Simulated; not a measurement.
Could HfRu exist in this structure?

Plane-wave DFT with scalar-relativistic PAW potentials. The crystal relaxes under PBE to Pm-3m with a = 3.248 Å, 17.14 Å³/atom. No spin polarisation.

```
Hf Ru
1.0
     3.24817    0.00000    0.00000
     0.00000    3.24817    0.00000
     0.00000    0.00000    3.24817
Hf Ru
1 1
Direct
  0.00000 0.00000 0.00000
  0.50000 0.50000 0.50000
```

Problem. Test it against the elements, against displacements at the zone centre and against strain.

Solution.
- Energy over the elements: -0.767 eV/atom (PBE, standard states in the same functional, gases uncorrected)
- Optical modes at Γ: all 3 real, at 170 cm⁻¹ (PBEsol, no gap at this level, so no LO-TO term)
- Least eigenvalue of the elastic tensor: 85 GPa (PBEsol, smearing 0.15 eV on a cell relaxed with it; where the run has no gap this value hangs on mesh and smearing)

It passes all three tests. So it is a local minimum against everything tried and bound against the elements. Modes at other wave vectors, other structures and decomposition into other compounds weren't tested here. The modes and the tensor belong to cells relaxed at their own level (16.52 Å³/atom for the tensor), not to the cell shown; modes and shear constants soften as a cell grows, so the larger cell shown may fail a test that the smaller one passes.

Spin-orbit coupling is left out, which matters for the bands of heavy elements.

Cost: 7 timed runs behind this took 4.1 s to 2.3 min of wall time each (median 17 s), on 1 to 4 threads of Arm Neoverse V1 or Arm Neoverse V2 (where recorded). Among them: PBE cell relaxation (2 atoms), 33 s on one thread; PBEsol phonon run, 67 s on one thread; PBEsol elastic-constant run (2 atoms), 2.3 min on one thread. Each time covers all that its run computed. Some hosts were shared, so the times are rough. The program was a development build.
